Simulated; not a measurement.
# GaNi: one crystal by all-electron and frozen-core methods

Aim: solve GaNi at one geometry with LAPW, all electrons and frozen-core PAW, and see where they agree. These runs are one point of a series: no spin polarisation.

Method: DFT PBE, with the methods named in each step.

1 further run of the same task is left out (it didn't finish). Runs told in other sessions of the task aren't counted.

## (1) The structure to begin with

It takes space group Pm-3m (No. 221, cubic). Conventional cell: a = 2.886 Å, b = 2.886 Å, c = 2.886 Å, α = 90.00°, β = 90.00°, γ = 90.00°. Ga (site symmetry m-3m) has 8 Ni at 2.50 Å in its first shell of neighbours. Ni (site symmetry m-3m) is surrounded by 8 Ga at 2.50 Å.

As a file:

```
CELL_PARAMETERS angstrom
2.88600 0.00000 0.00000
0.00000 2.88600 0.00000
0.00000 0.00000 2.88600
ATOMIC_POSITIONS crystal
Ga 0.00000 0.00000 0.00000
Ni 0.50000 0.50000 0.50000
```

The geometry is a database entry used as it stands. It may stem from high pressure or temperature, or be incomplete, so it serves as a test cell.

Atoms are numbered in the order of the input: Ga1, Ni2.

## (2) LAPW, all electrons

Input file input.yaml:

```yaml
crystal:
  lattice:
    - [2.886, 0.0, 0.0]
    - [0.0, 2.886, 0.0]
    - [0.0, 0.0, 2.886]
  atoms:
    - { symbol: Ga, position: [0.0, 0.0, 0.0] }
    - { symbol: Ni, position: [0.5, 0.5, 0.5] }
kpoints:
  mp_grid: { grid: [14, 14, 14] }
scf:
  occupations: { method: fermi_dirac, width: 0.08 }
hamiltonian:
  xc: pbe
  pseudopotentials: { kind: all_electron, lapw: { basis_error: 0.00025 } }
output:
  forces: true
  stress: true
  eigenvalues: true
  dos: { projected: true, de: 0.2, e_range: [-14, 8] }
```

Started as:

```
> dft run input.yaml --threads 1 --pin off --max-ram 3072MiB --backend cpu --events-out ev --progress --plain --runs-dir out
```

## (3) Frozen-core PAW

input.yaml, as its differences from that of step 2:

```diff
@@ -14,3 +14,3 @@
   xc: pbe
-  pseudopotentials: { kind: all_electron, lapw: { basis_error: 0.00025 } }
+  pseudopotentials: { kind: paw }
 output:
@@ -19,2 +19,2 @@
   eigenvalues: true
-  dos: { projected: true, de: 0.2, e_range: [-14, 8] }
+  efg: { contact_densities: true }
```

(Steps that only read results are left out.)

**Question.** What will these runs give? Wanted: pressure; gap.

**Answer**, as computed:

| quantity | value |
| --- | --- |
| pressure | LAPW 5.60, PAW 5.55 GPa |
| gap (LAPW) | none |

**Reading.** At this geometry the cell is under compression of 5.6 GPa, so it would expand if let go. With 39 electrons in the bands of a cell, and no spin, a band must be partly filled: it is a metal at this level. Ni 3d carries the largest share, 63 %, of the projected states within 0.3 eV of the Fermi level. The projection holds only the free atom's occupied shells (Ga 4s, Ga 4p, Ni 4s, Ni 3d in this range). PAW lies -0.05 GPa from LAPW in pressure. LAPW took about 8 times as long as PAW (34 s against 4.5 s, on a shared host and with the outputs that each input asks for). Spin polarisation is left out here, though a magnetic state may lie well lower.

Hardware used for the timed runs behind this: one thread of Arm Neoverse V1. The machines were shared with other jobs. The program was a development build.
